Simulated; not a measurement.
# BeH2O2: a single-point run

Wanted: field gradients for BeH2O2.

Program: an electronic-structure code. Level of theory: DFT, PBE, plane-wave PAW, default files, scalar-relativistic. These are calculated values, not measurements.

## Step 1: Starting point

The structure is orthorhombic, space group P2_12_12_1 (No. 19). The conventional cell has a = 4.836 Å, b = 4.844 Å, c = 5.793 Å, α = 90.00°, β = 90.00°, γ = 90.00°. Around Be (site symmetry 1) lie 4 O at 1.64 to 1.65 Å. H (site symmetry 1) is surrounded by 1 O at 0.99 Å. Around O (site symmetry 1) lie 1 H at 0.99 Å.

Structure file:

```xyz
20
Lattice="4.8363 0.0000 0.0000 0.0000 4.8444 0.0000 0.0000 0.0000 5.7927" Properties=species:S:1:pos:R:3 pbc="T T T"
Be    2.7821    0.8320    5.0675
Be    0.3639    1.5901    0.7252
Be    4.4724    4.0123    2.1712
Be    2.0542    3.2542    3.6215
H     2.4059    2.0020    1.1736
H     4.8240    0.4202    4.6191
H     0.0123    2.8424    4.0699
H     2.4305    4.4241    1.7228
H     3.3507    3.6541    5.4495
H     0.9326    3.6124    0.3432
H     3.9037    1.1902    2.5532
H     1.4856    1.2320    3.2395
O     1.9852    1.2892    0.6374
O     4.4033    1.1330    5.1553
O     0.4330    3.5551    3.5337
O     2.8511    3.7114    2.2590
O     2.5848    4.0374    4.9629
O     0.1667    3.2291    0.8297
O     4.6697    0.8069    2.0666
O     2.2515    1.6152    3.7261
```

## Step 2: The run

Contents of input.yaml:

```yaml
crystal:
  lattice:
    - [4.836321, 0.0, 0.0]
    - [0.0, 4.844351, 0.0]
    - [0.0, 0.0, 5.792685]
  atoms:
    - { symbol: Be, position: [0.575251, 0.171753, 0.874816] }
    - { symbol: Be, position: [0.075251, 0.328247, 0.125184] }
    - { symbol: Be, position: [0.924749, 0.828247, 0.374816] }
    - { symbol: Be, position: [0.424749, 0.671753, 0.625184] }
    - { symbol: H, position: [0.497455, 0.413257, 0.202594] }
    - { symbol: H, position: [0.997455, 0.086743, 0.797406] }
    - { symbol: H, position: [0.002545, 0.586743, 0.702594] }
    - { symbol: H, position: [0.502545, 0.913257, 0.297406] }
    - { symbol: H, position: [0.692827, 0.754308, 0.940755] }
    - { symbol: H, position: [0.192827, 0.745692, 0.059245] }
    - { symbol: H, position: [0.807173, 0.245692, 0.440755] }
    - { symbol: H, position: [0.307173, 0.254308, 0.559245] }
    - { symbol: O, position: [0.410473, 0.266125, 0.110034] }
    - { symbol: O, position: [0.910473, 0.233875, 0.889966] }
    - { symbol: O, position: [0.089527, 0.733875, 0.610034] }
    - { symbol: O, position: [0.589527, 0.766125, 0.389966] }
    - { symbol: O, position: [0.53446, 0.833425, 0.856761] }
    - { symbol: O, position: [0.03446, 0.666575, 0.143239] }
    - { symbol: O, position: [0.96554, 0.166575, 0.356761] }
    - { symbol: O, position: [0.46554, 0.333425, 0.643239] }
kpoints:
  mp_grid: { grid: [1, 1, 1] }
scf:
  occupations: { method: fermi_dirac, width: 0.02 }
  max_iter: 50
hamiltonian:
  xc: pbe
  pseudopotentials: { kind: paw }
output:
  forces: true
  stress: true
  populations: true
  efg:
    quadrupole_moments_barn: { Be: 0.05288, H: 0.00285783, O: -0.02558 }
    contact_densities: true
```

On the command line:

```
dft run input.yaml --threads 1 --pin off --max-ram 2560MiB --backend cpu --events-out ev --progress --plain --runs-dir out
```

Q: Will this input give a usable result? If not, why, and what should change?

The program finished normally. That alone doesn't make the input a sound one.

In the input, kpoints.mp_grid.grid is [1, 1, 1]. Band dispersion is ignored when only one k-point is used.

The test: set kpoints.mp_grid.grid to [4, 4, 4].

Time and hardware: of two timed runs behind this (inputs of 20 atoms), the shorter took 2.3 s of wall time and the longer 22 s, on one thread of Arm Neoverse V2. The hosts were shared, so the times are rough. The program was a development build.
